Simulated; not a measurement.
## Convergence test, SnPt₃

All numbers below come from DFT PBE, scalar-relativistic, plane waves, PAW.

```cif
data_structure
_symmetry_space_group_name_H-M 'P 1'
_symmetry_Int_Tables_number 1
_cell_length_a 4.0000
_cell_length_b 4.0000
_cell_length_c 4.0000
_cell_angle_alpha 90.000
_cell_angle_beta 90.000
_cell_angle_gamma 90.000
_cell_volume 64.00
loop_
_atom_site_label
_atom_site_type_symbol
_atom_site_fract_x
_atom_site_fract_y
_atom_site_fract_z
_atom_site_occupancy
Sn1 Sn 0.00000 0.00000 0.00000 1
Pt1 Pt 0.00000 0.50000 0.50000 1
Pt2 Pt 0.50000 0.00000 0.50000 1
Pt3 Pt 0.50000 0.50000 0.00000 1
```

* plane-wave cutoff: 420 eV
* occupation rule: Gaussian smearing, 0.1 eV
* spin treatment: unpolarised

The atoms stay fixed while the k-point mesh is varied. ΔE is the energy extrapolated to zero smearing, less that of the reference run (16×16×16). The cell isn't necessarily relaxed at this level. The meshes are Γ-centred. Spin–orbit coupling is left out. Pressure is positive in compression.

One run gave ΔE = -7.69 meV/atom and P = 10.21 GPa. Which k-point mesh did it use, of 1×1×1, 2×2×2, 4×4×4, 6×6×6, 8×8×8, 10×10×10, 12×12×12, 14×14×14?

4×4×4. All runs:

```tsv
mesh	ΔE (meV/atom)	P (GPa)	irreducible points
1×1×1	3519	41.21	1
2×2×2	-85.6	3.90	4
4×4×4	-7.69	10.21	10
6×6×6	-0.25	10.17	20
8×8×8	0.13	10.10	35
10×10×10	-0.53	10.11	56
12×12×12	0.29	10.14	84
14×14×14	0.16	10.13	120
16×16×16	0.00	10.12	165
```

Time and hardware: 9 timed runs behind this (PBE single point; inputs of 4 atoms) took 0.49 to 8.9 s of wall time each (median 2.1 s), on 2 threads (processor not recorded). The program was a development build.
